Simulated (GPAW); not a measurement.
# Sn (Fd-3m) in GPAW: settings compared

The runs below take Sn through relaxation of cell and atoms, with revPBE+D4, BLYP+D3(BJ).

Everything below comes from runs of GPAW 26.7.0. Logs are shortened: lines on timing, memory, paths and dates and some standing lists are left out, and cuts for length are marked. The log counts tension as positive stress, the text compression.

### 1 The crystal as given

It takes space group Fd-3m (No. 227, cubic). The conventional cell has a = 6.467 Å, b = 6.467 Å, c = 6.467 Å, α = 90.00°, β = 90.00°, γ = 90.00°. Sn (site symmetry -43m) is surrounded by 4 Sn at 2.80 Å.

This isn't the form of Sn at room conditions, which is tetragonal (white tin).

### 2 Relaxation of cell and atoms, revPBE+D4

Contents of run.py:

```python
from ase import Atoms
from ase.calculators.mixing import SumCalculator
from ase.filters import FrechetCellFilter
from ase.io import write
from ase.optimize import LBFGS
from dftd4.ase import DFTD4
from gpaw import GPAW, PW

atoms = Atoms(['Sn', 'Sn'],
              cell=[[0.0, 3.2333428, 3.2333428],
                    [3.2333428, 0.0, 3.2333428],
                    [3.2333428, 3.2333428, 0.0]],
              scaled_positions=[[0.75, 0.75, 0.75],
                                [0.5, 0.5, 0.5]],
              pbc=True)

calc = GPAW(mode=PW(600),
            xc='revPBE',
            kpts={'size': (7, 7, 7), 'gamma': True},
            occupations={'name': 'fermi-dirac', 'width': 0.05},
            nbands=24,
            convergence={'density': 1e-05, 'forces': 0.0001},
            maxiter=150,
            txt='gpaw.txt')
atoms.calc = SumCalculator([calc, DFTD4(method='revpbe')])
opt = LBFGS(FrechetCellFilter(atoms), trajectory='relax.traj', logfile='-')
done = opt.run(fmax=0.02, steps=60)
calc.write('gs.gpw')
write('result.traj', atoms)
print('Converged:', done)
print('Cell:', atoms.cell.cellpar().round(4))
print('Volume:', round(atoms.get_volume(), 4))
print(atoms.get_scaled_positions().round(5))
```

Potentials or basis: the program's PAW data sets (release 1.2.1) made for this functional, pw.

Command:

```sh
$ OMP_NUM_THREADS=1 python run.py
```

gpaw.txt:

```text
__  _  _
 | _ |_)|_||  |
 |__||  | ||/\| - 26.7.0

Input parameters:
  mode=PW(ecut=600.0),
  convergence={'density': 1e-05, 'forces': 0.0001},
  kpts=MonkhorstPack(size=(7, 7, 7), gamma=True),
  maxiter=150,
  nbands=24,
  occupations=Occupations(name='fermi-dirac', width=0.05),
  xc=XC(name='revPBE')

Diagonalizing LCAO Hamiltonian
Converting LCAO to pw mode

            Sn

       Sn

Atoms  # Å, Bohr magnetons
|   | symbol |        x |        y |        z |    initial magnetic moments |
|---|--------|----------|----------|----------|-----------------------------|
| 0 |     Sn | 4.850014 | 4.850014 | 4.850014 | ( 0.0000,  0.0000,  0.0000) |
| 1 |     Sn | 3.233343 | 3.233343 | 3.233343 | ( 0.0000,  0.0000,  0.0000) |

Unit cell  # Å
| periodic |        x |        y |        z |  lengths |    angles |
|----------|----------|----------|----------|----------|-----------|
|      yes | 0.000000 | 3.233343 | 3.233343 | 4.572637 | 60.000000 |
|      yes | 3.233343 | 0.000000 | 3.233343 | 4.572637 | 60.000000 |
|      yes | 3.233343 | 3.233343 | 0.000000 | 4.572637 | 60.000000 |

Number of symmetries: 24
Symmetry operations  # r_c * U_cc + t_c -> r_c
|    | kind |            matrix            |
|----|------|------------------------------|
|  0 |  E   |  1, 0, 0,  0, 1, 0,  0, 0, 1 |
|  1 |  σ   |  1, 0, 0,  0, 0, 1,  0, 1, 0 |
|  2 |  σ   |  1, 0,-1,  0, 1,-1,  0, 0,-1 |
|  3 |  C3  |  1, 0,-1,  0, 0,-1,  0, 1,-1 |
|  4 |  C3  |  1,-1, 0,  0,-1, 1,  0,-1, 0 |
|  5 |  σ   |  1,-1, 0,  0,-1, 0,  0,-1, 1 |
|  6 |  σ   |  0, 1, 0,  1, 0, 0,  0, 0, 1 |
|  7 |  C3  |  0, 1, 0,  0, 0, 1,  1, 0, 0 |
|  8 |  C2  |  0, 1,-1,  1, 0,-1,  0, 0,-1 |
|  9 |  S4  |  0, 1,-1,  0, 0,-1,  1, 0,-1 |
| 10 |  C3  |  0, 0, 1,  1, 0, 0,  0, 1, 0 |
| 11 |  σ   |  0, 0, 1,  0, 1, 0,  1, 0, 0 |
| 12 |  S4  |  0, 0,-1,  1, 0,-1,  0, 1,-1 |
| 13 |  C3  |  0, 0,-1,  0, 1,-1,  1, 0,-1 |
| 14 |  S4  |  0,-1, 1,  1,-1, 0,  0,-1, 0 |
| 15 |  C2  |  0,-1, 1,  0,-1, 0,  1,-1, 0 |
| 16 |  C3  |  0,-1, 0,  1,-1, 0,  0,-1, 1 |
| 17 |  S4  |  0,-1, 0,  0,-1, 1,  1,-1, 0 |
| 18 |  S4  | -1, 1, 0, -1, 0, 1, -1, 0, 0 |
| 19 |  C3  | -1, 1, 0, -1, 0, 0, -1, 0, 1 |
| 20 |  C3  | -1, 0, 1, -1, 1, 0, -1, 0, 0 |
| 21 |  S4  | -1, 0, 1, -1, 0, 0, -1, 1, 0 |
| 22 |  σ   | -1, 0, 0, -1, 1, 0, -1, 0, 1 |
| 23 |  C2  | -1, 0, 0, -1, 0, 1, -1, 1, 0 |

BZ-sampling:
  Number of BZ points: 343
  Number of IBZ points: 20

  Monkhorst-Pack size: [7, 7, 7]
  Monkhorst-Pack shift: [0, 0, 0]

K-points  # in reciprocal-cell coordinates
|     |                                coordinates |     weight |
|-----|--------------------------------------------|------------|
|   0 | (  0.00000000,   0.00000000,   0.00000000) | 0.00291545 |
|   1 | (  0.14285714,   0.14285714,   0.00000000) | 0.01749271 |
|   2 | (  0.14285714,   0.14285714,   0.14285714) | 0.02332362 |
|   3 | (  0.28571429,   0.14285714,   0.14285714) | 0.03498542 |
|   4 | (  0.28571429,   0.28571429,   0.00000000) | 0.01749271 |
|   5 | (  0.28571429,   0.28571429,   0.14285714) | 0.06997085 |
|   6 | (  0.28571429,   0.28571429,   0.28571429) | 0.02332362 |
|   7 | (  0.42857143,  -0.28571429,  -0.28571429) | 0.03498542 |
|   8 | (  0.42857143,   0.28571429,  -0.42857143) | 0.13994169 |
|   9 | (  0.42857143,   0.28571429,  -0.28571429) | 0.06997085 |
| ... |                                            |            |
|  19 | (  0.42857143,   0.42857143,   0.42857143) | 0.02332362 |
[... 118 lines left out ...]
Fermi level: 5.171
Eigenvalues  # (at kpt = [0.000, 0.000, 0.000])
| band index |      eig [eV] | occ [0-2] |
|------------|---------------|-----------|
|          0 |       -16.577 |     2.000 |
|        ... |               |           |
|          4 |       -16.520 |     2.000 |
|          5 |       -16.201 |     2.000 |
|          6 |       -16.201 |     2.000 |
|          7 |       -16.201 |     2.000 |
|          8 |       -16.193 |     2.000 |
|          9 |       -16.193 |     2.000 |
[... 8 lines left out ...]
|         18 |        10.346 |     0.000 |
|         19 |        13.096 |     0.000 |
|        ... |               |           |
|         23 |        13.565 |     0.000 |

No gap
No difference between direct/indirect transitions

Stress tensor  # eV/Ang^3
|         x |         y |         z |
|-----------|-----------|-----------|
| -0.028441 | -0.000000 | -0.000000 |
| -0.000000 | -0.028441 |  0.000000 |
| -0.000000 |  0.000000 | -0.028441 |

Forces  # eV/Ang
|        x |        y |        z |
|----------|----------|----------|
| -0.00000 | -0.00000 | -0.00000 |  # Sn   0
|  0.00000 |  0.00000 |  0.00000 |  # Sn   1

Interpolating wave functions to new cell

            Sn

       Sn

Atoms  # Å, Bohr magnetons
|   | symbol |        x |        y |        z |    initial magnetic moments |
|---|--------|----------|----------|----------|-----------------------------|
| 0 |     Sn | 4.863493 | 4.863493 | 4.863493 | ( 0.0000,  0.0000,  0.0000) |
| 1 |     Sn | 3.242329 | 3.242329 | 3.242329 | ( 0.0000,  0.0000,  0.0000) |

Unit cell  # Å
| periodic |         x |        y |        z |  lengths |    angles |
|----------|-----------|----------|----------|----------|-----------|
|      yes | -0.000000 | 3.242329 | 3.242329 | 4.585345 | 60.000000 |
|      yes |  3.242329 | 0.000000 | 3.242329 | 4.585345 | 60.000000 |
|      yes |  3.242329 | 3.242329 | 0.000000 | 4.585345 | 60.000000 |

Number of symmetries: 24
Symmetry operations  # r_c * U_cc + t_c -> r_c
|    | kind |            matrix            |
|----|------|------------------------------|
|  0 |  E   |  1, 0, 0,  0, 1, 0,  0, 0, 1 |
|  1 |  σ   |  1, 0, 0,  0, 0, 1,  0, 1, 0 |
|  2 |  σ   |  1, 0,-1,  0, 1,-1,  0, 0,-1 |
|  3 |  C3  |  1, 0,-1,  0, 0,-1,  0, 1,-1 |
|  4 |  C3  |  1,-1, 0,  0,-1, 1,  0,-1, 0 |
|  5 |  σ   |  1,-1, 0,  0,-1, 0,  0,-1, 1 |
|  6 |  σ   |  0, 1, 0,  1, 0, 0,  0, 0, 1 |
|  7 |  C3  |  0, 1, 0,  0, 0, 1,  1, 0, 0 |
|  8 |  C2  |  0, 1,-1,  1, 0,-1,  0, 0,-1 |
|  9 |  S4  |  0, 1,-1,  0, 0,-1,  1, 0,-1 |
| 10 |  C3  |  0, 0, 1,  1, 0, 0,  0, 1, 0 |
| 11 |  σ   |  0, 0, 1,  0, 1, 0,  1, 0, 0 |
| 12 |  S4  |  0, 0,-1,  1, 0,-1,  0, 1,-1 |
| 13 |  C3  |  0, 0,-1,  0, 1,-1,  1, 0,-1 |
| 14 |  S4  |  0,-1, 1,  1,-1, 0,  0,-1, 0 |
| 15 |  C2  |  0,-1, 1,  0,-1, 0,  1,-1, 0 |
| 16 |  C3  |  0,-1, 0,  1,-1, 0,  0,-1, 1 |
| 17 |  S4  |  0,-1, 0,  0,-1, 1,  1,-1, 0 |
| 18 |  S4  | -1, 1, 0, -1, 0, 1, -1, 0, 0 |
| 19 |  C3  | -1, 1, 0, -1, 0, 0, -1, 0, 1 |
| 20 |  C3  | -1, 0, 1, -1, 1, 0, -1, 0, 0 |
| 21 |  S4  | -1, 0, 1, -1, 0, 0, -1, 1, 0 |
| 22 |  σ   | -1, 0, 0, -1, 1, 0, -1, 0, 1 |
| 23 |  C2  | -1, 0, 0, -1, 0, 1, -1, 1, 0 |

BZ-sampling:
  Number of BZ points: 343
  Number of IBZ points: 20

  Monkhorst-Pack size: [7, 7, 7]
  Monkhorst-Pack shift: [0, 0, 0]

K-points  # in reciprocal-cell coordinates
|     |                                coordinates |     weight |
|-----|--------------------------------------------|------------|
|   0 | (  0.00000000,   0.00000000,   0.00000000) | 0.00291545 |
|   1 | (  0.14285714,   0.14285714,   0.00000000) | 0.01749271 |
|   2 | (  0.14285714,   0.14285714,   0.14285714) | 0.02332362 |
|   3 | (  0.28571429,   0.14285714,   0.14285714) | 0.03498542 |
|   4 | (  0.28571429,   0.28571429,   0.00000000) | 0.01749271 |
|   5 | (  0.28571429,   0.28571429,   0.14285714) | 0.06997085 |
|   6 | (  0.28571429,   0.28571429,   0.28571429) | 0.02332362 |
|   7 | (  0.42857143,  -0.28571429,  -0.28571429) | 0.03498542 |
|   8 | (  0.42857143,   0.28571429,  -0.42857143) | 0.13994169 |
|   9 | (  0.42857143,   0.28571429,  -0.28571429) | 0.06997085 |
| ... |                                            |            |
|  19 | (  0.42857143,   0.42857143,   0.42857143) | 0.02332362 |
[... 117 lines left out ...]
Fermi level: 5.077
Eigenvalues  # (at kpt = [0.000, 0.000, 0.000])
| band index |      eig [eV] | occ [0-2] |
|------------|---------------|-----------|
|          0 |       -16.643 |     2.000 |
|        ... |               |           |
|          4 |       -16.587 |     2.000 |
|          5 |       -16.274 |     2.000 |
|          6 |       -16.274 |     2.000 |
|          7 |       -16.274 |     2.000 |
|          8 |       -16.268 |     2.000 |
|          9 |       -16.268 |     2.000 |
[... 8 lines left out ...]
|         18 |        10.260 |     0.000 |
|         19 |        12.993 |     0.000 |
|        ... |               |           |
|         23 |        13.479 |     0.000 |

No gap
No difference between direct/indirect transitions

Stress tensor  # eV/Ang^3
|         x |         y |         z |
|-----------|-----------|-----------|
| -0.025662 | -0.000000 |  0.000000 |
| -0.000000 | -0.025662 |  0.000000 |
|  0.000000 |  0.000000 | -0.025662 |

Forces  # eV/Ang
|       x |        y |        z |
|---------|----------|----------|
| 0.00000 | -0.00000 | -0.00000 |  # Sn   0
| 0.00000 |  0.00000 |  0.00000 |  # Sn   1

Interpolating wave functions to new cell

            Sn

       Sn

Atoms  # Å, Bohr magnetons
|   | symbol |        x |        y |        z |    initial magnetic moments |
|---|--------|----------|----------|----------|-----------------------------|
| 0 |     Sn | 4.913704 | 4.913704 | 4.913704 | ( 0.0000,  0.0000,  0.0000) |
| 1 |     Sn | 3.275803 | 3.275803 | 3.275803 | ( 0.0000,  0.0000,  0.0000) |

Unit cell  # Å
| periodic |        x |         y |         z |  lengths |    angles |
|----------|----------|-----------|-----------|----------|-----------|
|      yes | 0.000000 |  3.275803 |  3.275803 | 4.632685 | 60.000000 |
|      yes | 3.275803 | -0.000000 |  3.275803 | 4.632685 | 60.000000 |
|      yes | 3.275803 |  3.275803 | -0.000000 | 4.632685 | 60.000000 |

Number of symmetries: 24
Symmetry operations  # r_c * U_cc + t_c -> r_c
|    | kind |            matrix            |
|----|------|------------------------------|
|  0 |  E   |  1, 0, 0,  0, 1, 0,  0, 0, 1 |
|  1 |  σ   |  1, 0, 0,  0, 0, 1,  0, 1, 0 |
|  2 |  σ   |  1, 0,-1,  0, 1,-1,  0, 0,-1 |
|  3 |  C3  |  1, 0,-1,  0, 0,-1,  0, 1,-1 |
|  4 |  C3  |  1,-1, 0,  0,-1, 1,  0,-1, 0 |
|  5 |  σ   |  1,-1, 0,  0,-1, 0,  0,-1, 1 |
|  6 |  σ   |  0, 1, 0,  1, 0, 0,  0, 0, 1 |
|  7 |  C3  |  0, 1, 0,  0, 0, 1,  1, 0, 0 |
|  8 |  C2  |  0, 1,-1,  1, 0,-1,  0, 0,-1 |
|  9 |  S4  |  0, 1,-1,  0, 0,-1,  1, 0,-1 |
| 10 |  C3  |  0, 0, 1,  1, 0, 0,  0, 1, 0 |
| 11 |  σ   |  0, 0, 1,  0, 1, 0,  1, 0, 0 |
| 12 |  S4  |  0, 0,-1,  1, 0,-1,  0, 1,-1 |
| 13 |  C3  |  0, 0,-1,  0, 1,-1,  1, 0,-1 |
| 14 |  S4  |  0,-1, 1,  1,-1, 0,  0,-1, 0 |
| 15 |  C2  |  0,-1, 1,  0,-1, 0,  1,-1, 0 |
| 16 |  C3  |  0,-1, 0,  1,-1, 0,  0,-1, 1 |
| 17 |  S4  |  0,-1, 0,  0,-1, 1,  1,-1, 0 |
| 18 |  S4  | -1, 1, 0, -1, 0, 1, -1, 0, 0 |
| 19 |  C3  | -1, 1, 0, -1, 0, 0, -1, 0, 1 |
| 20 |  C3  | -1, 0, 1, -1, 1, 0, -1, 0, 0 |
| 21 |  S4  | -1, 0, 1, -1, 0, 0, -1, 1, 0 |
| 22 |  σ   | -1, 0, 0, -1, 1, 0, -1, 0, 1 |
| 23 |  C2  | -1, 0, 0, -1, 0, 1, -1, 1, 0 |

BZ-sampling:
  Number of BZ points: 343
  Number of IBZ points: 20

  Monkhorst-Pack size: [7, 7, 7]
  Monkhorst-Pack shift: [0, 0, 0]

K-points  # in reciprocal-cell coordinates
|     |                                coordinates |     weight |
|-----|--------------------------------------------|------------|
|   0 | (  0.00000000,   0.00000000,   0.00000000) | 0.00291545 |
|   1 | (  0.14285714,   0.14285714,   0.00000000) | 0.01749271 |
|   2 | (  0.14285714,   0.14285714,   0.14285714) | 0.02332362 |
|   3 | (  0.28571429,   0.14285714,   0.14285714) | 0.03498542 |
|   4 | (  0.28571429,   0.28571429,   0.00000000) | 0.01749271 |
|   5 | (  0.28571429,   0.28571429,   0.14285714) | 0.06997085 |
|   6 | (  0.28571429,   0.28571429,   0.28571429) | 0.02332362 |
|   7 | (  0.42857143,  -0.28571429,  -0.28571429) | 0.03498542 |
|   8 | (  0.42857143,   0.28571429,  -0.42857143) | 0.13994169 |
|   9 | (  0.42857143,   0.28571429,  -0.28571429) | 0.06997085 |
| ... |                                            |            |
|  19 | (  0.42857143,   0.42857143,   0.42857143) | 0.02332362 |
[... 117 lines left out ...]
Fermi level: 4.735
Eigenvalues  # (at kpt = [0.000, 0.000, 0.000])
| band index |      eig [eV] | occ [0-2] |
|------------|---------------|-----------|
|          0 |       -16.884 |     2.000 |
|        ... |               |           |
|          4 |       -16.831 |     2.000 |
|          5 |       -16.544 |     2.000 |
|          6 |       -16.544 |     2.000 |
|          7 |       -16.544 |     2.000 |
|          8 |       -16.540 |     2.000 |
|          9 |       -16.540 |     2.000 |
[... 8 lines left out ...]
|         18 |         9.944 |     0.000 |
|         19 |        12.622 |     0.000 |
|        ... |               |           |
|         23 |        13.165 |     0.000 |

No gap
No difference between direct/indirect transitions

Stress tensor  # eV/Ang^3
|         x |         y |         z |
|-----------|-----------|-----------|
| -0.016224 |  0.000000 | -0.000000 |
|  0.000000 | -0.016224 | -0.000000 |
| -0.000000 | -0.000000 | -0.016224 |

Forces  # eV/Ang
|       x |        y |       z |
|---------|----------|---------|
| 0.00000 | -0.00000 | 0.00000 |  # Sn   0
| 0.00000 | -0.00000 | 0.00000 |  # Sn   1

# Writing to gs.gpw (mode='')
```

Run time: 62 s. Hardware: 1 thread of Arm Neoverse V1, shared host; peak memory 0.21 GiB.

What came out:

| Property | Result |
| --- | --- |
| Free energy | -8.4983 eV |
| Relaxed volume | 35.15 Å³/atom |
| Relaxed cell | a = 4.633 Å, b = 4.633 Å, c = 4.633 Å, α = 60.00°, β = 60.00°, γ = 60.00° |
| Space group after relaxing (to 0.05 Å) | Fd-3m (No. 227) |
| Energy gained by relaxing | 7.9 meV/atom |
| Ionic steps | 3 |
| Pressure after relaxing | 0.1 GPa |
| Band gap on the k mesh | none (metal or under the smearing width) |
| Dispersion energy per atom | -0.491 eV |

The path:
| step | energy change (eV) | largest force (eV/Å) | pressure (GPa) | volume (Å³) |
| --- | --- | --- | --- | --- |
| 1 | 0.0000 | 0.0000 | 1.84 | 67.61 |
| 2 | -0.0059 | 0.0000 | 1.44 | 68.17 |
| 3 | -0.0158 | 0.0000 | 0.08 | 70.30 |

Final structure:
```xyz
2
Lattice="0.0000 3.2758 3.2758 3.2758 0.0000 3.2758 3.2758 3.2758 0.0000" Properties=species:S:1:pos:R:3 pbc="T T T"
Sn    4.9137    4.9137    4.9137
Sn    3.2758    3.2758    3.2758
```

Caveat: the real-space grid changes only in steps as the cell moves; pairwise dispersion overbinds metals, which lowers pressure and volume. Zero-point motion and thermal expansion aren't in these numbers.

### 3 Relaxation of cell and atoms, BLYP+D3(BJ)

Contents of run.py:

```python
from ase.calculators.mixing import SumCalculator
from ase.filters import FrechetCellFilter
from ase.io import read, write
from ase.optimize import BFGS
from dftd3.ase import DFTD3
from gpaw import GPAW, PW, setup_paths

setup_paths.insert(0, '.')

atoms = read('Sn.xyz')

calc = GPAW(mode=PW(600),
            xc='BLYP',
            kpts={'size': (7, 7, 7), 'gamma': True},
            occupations={'name': 'fermi-dirac', 'width': 0.05},
            nbands=24,
            convergence={'density': 1e-05, 'forces': 0.0001},
            eigensolver='davidson',
            maxiter=150,
            txt='gpaw.txt')
atoms.calc = SumCalculator([calc, DFTD3(method='blyp', damping='d3bj')])
opt = BFGS(FrechetCellFilter(atoms), trajectory='relax.traj', logfile='-')
done = opt.run(fmax=0.02, steps=100)
calc.write('gs.gpw')
write('result.traj', atoms)
print('Converged:', done)
print('Cell:', atoms.cell.cellpar().round(4))
print('Volume:', round(atoms.get_volume(), 4))
print(atoms.get_scaled_positions().round(5))
```

Contents of Sn.xyz:

```xyz
2
Lattice="0.0000000000 3.2333428000 3.2333428000 3.2333428000 0.0000000000 3.2333428000 3.2333428000 3.2333428000 0.0000000000" Properties=species:S:1:pos:R:3 pbc="T T T"
Sn     4.8500142000      4.8500142000      4.8500142000
Sn     3.2333428000      3.2333428000      3.2333428000
```

Potentials or basis: PAW data sets generated in the run's folder for this functional, pw.

Command:

```sh
$ gpaw-setup -f BLYP Sn
$ OMP_NUM_THREADS=1 python run.py
```

Run time: 78 s. Hardware: 1 thread of Arm Neoverse V1, shared host; peak memory 0.24 GiB.

The run converged. Its results:

```yaml
Free_energy: -8.1879 eV
Relaxed_volume: 35.54 Å³/atom
Relaxed_cell: a = 4.650 Å, b = 4.650 Å, c = 4.650 Å, α = 60.00°, β = 60.00°, γ = 60.00°
Space_group_after_relaxing_to_0.05_Å: Fd-3m (No. 227)
Energy_gained_by_relaxing: 10.8 meV/atom
Ionic_steps: 4
Pressure_after_relaxing: 0.0 GPa
Band_gap_on_the_k_mesh: none (metal or under the smearing width)
Dispersion_energy_per_atom: -0.697 eV
```

The path:
| step | energy change (eV) | largest force (eV/Å) | pressure (GPa) | volume (Å³) |
| --- | --- | --- | --- | --- |
| 1 | 0.0000 | 0.0000 | 2.12 | 67.61 |
| 2 | -0.0077 | 0.0000 | 1.67 | 68.26 |
| 3 | -0.0215 | 0.0000 | 0.13 | 70.85 |
| 4 | -0.0216 | 0.0000 | 0.01 | 71.08 |

Final structure:
```xyz
2
Lattice="0.0000 3.2878 3.2878 3.2878 0.0000 3.2878 3.2878 3.2878 0.0000" Properties=species:S:1:pos:R:3 pbc="T T T"
Sn    4.9316    4.9316    4.9316
Sn    3.2878    3.2878    3.2878
```

Levels at points of the mesh, in eV from the Fermi level:
```tsv
k point	band 10	band 11	band 12	band 13	band 14	band 15	band 16	band 17	band 18	band 19
(0.00, 0.00, 0.00)	-21.14	-10.27	-1.01	0.19	0.19	0.19	2.26	2.26	2.26	5.36
```

Caveat: the real-space grid changes only in steps as the cell moves; pairwise dispersion overbinds metals, which lowers pressure and volume. Zero-point motion and thermal expansion aren't in these numbers.
